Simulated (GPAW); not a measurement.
Runs of GPAW 26.7.0 on Ni3Ge. Symmetry: Pm-3m, No. 221, cubic system. Conventional cell: a = 3.530 Å, b = 3.530 Å, c = 3.530 Å, α = 90.00°, β = 90.00°, γ = 90.00°. Ge (site symmetry m-3m) has 12 Ni at 2.50 Å as nearest neighbours. Ni (site symmetry 4/mmm) is surrounded by 4 Ge at 2.50 Å and 8 Ni at 2.50 Å. The cell comes from a database or a generator and needn't be the stable form of this composition.

```csv
level,gap on the mesh (eV),pressure (GPa),moment (μB),relaxed volume (Å³/atom)
PBEsol+D3(BJ),none,0.2,0.00,(a)
PBEsol+D4,none,0.0,0.00,(b)
PBEsol+D3(BJ)+ATM,none,0.1,0.00,10.83
PBEsol+D3,none,0.2,0.00,10.74
PBEsol,none,0.0,0.00,11.07
```

Alike in all rows: task relaxation of cell and atoms; potentials or basis PAW data sets generated in the run's folder for this functional, pw; spin collinear, ferromagnetic start; cell relaxed; k mesh 6 × 6 × 6; cutoff (eV) 600; smearing fermi-dirac 0.05 eV.

Task: Fill in the values left out.

Result: (a) 10.75; (b) 10.89.

Caveats: each step starts from the last one's moments, so a moment once lost doesn't come back; the stock nickel data set gives pressures a few GPa off other programs; the real-space grid changes only in steps as the cell moves; pairwise dispersion overbinds metals, which lowers pressure and volume (some runs).

A k mesh can miss the band edges, and the runs leave out spin-orbit coupling on Ge.

A gap of «none» marks a metal or a gap under the smearing width.

Time and hardware: 5 timed runs behind this (inputs of 4 atoms) took 2.2 to 2.3 min of wall time each (median 2.3 min), on one thread of Arm Neoverse V1. Of these: PBEsol cell relaxation, 2.2 min; PBEsol+D3(BJ) cell relaxation, 2.3 min; PBEsol+D3 cell relaxation, 2.3 min; PBEsol+D4 cell relaxation, 2.3 min. This isn't a like-for-like benchmark. The hosts were shared, so the times are rough.
